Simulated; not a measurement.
# All-electron card of LuNi2

```
CELL_PARAMETERS angstrom
0.00000 3.54150 3.54150
3.54150 0.00000 3.54150
3.54150 3.54150 0.00000
ATOMIC_POSITIONS crystal
Lu 0.50000 0.50000 0.50000
Lu 0.75000 0.75000 0.75000
Ni 0.12500 0.12500 0.12500
Ni 0.62500 0.12500 0.12500
Ni 0.12500 0.12500 0.62500
Ni 0.12500 0.62500 0.12500
```

Atoms are numbered in the order listed.

The cell is COD entry 1522270, as deposited and not checked against the literature; nothing was relaxed.

Spin–orbit coupling is left out, though it moves levels of the heavy atoms by tenths of an eV or more.

Levels of theory: DFT, PBE, all-electron LAPW, scalar-relativistic; DFT, PBE, PAW with the program's default frozen-core files, scalar-relativistic.

For LAPW: a Γ-centred 7×7×7 k mesh, Fermi–Dirac smearing of 0.05 eV, basis error target 1 meV/atom, spin-polarised from start moments Ni3 1.5, Ni4 1.5, Ni5 1.5, Ni6 1.5 μB (the moments died away, and the run ended non-magnetic). PAW takes a cutoff of 420 eV at this cell. The runs share mesh, smearing and spin set-up. Values come from LAPW unless marked.

| Item | Value |
| --- | --- |
| Pressure at this cell | 0.9 kbar |
| Volume per atom | 14.81 Å³ |

Problem. Predict this quantity. Löwdin charges (with 0.84 e of the cell spilling out of the atomic basis, so their sizes and signs hang on that basis).

Solution. Lu1 -0.31, Ni3 0.36 e.

Problem. Predict this quantity. Band gap.

Solution. none: bands cross the Fermi level, a metal.

Problem. Bader charges (from the PAW run): what does the calculation give?

Solution. Lu1 +1.34, Ni3 -0.67 e.

Problem. Density of states at the Fermi level (0.2 eV bin): what does the calculation give?

Solution. 2.79 states/eV per cell.

Of two timed runs behind this (inputs of 6 atoms), the shorter took 58 s of wall time and the longer 3.6 min, on 2 threads (processor not recorded). The program was a development build.
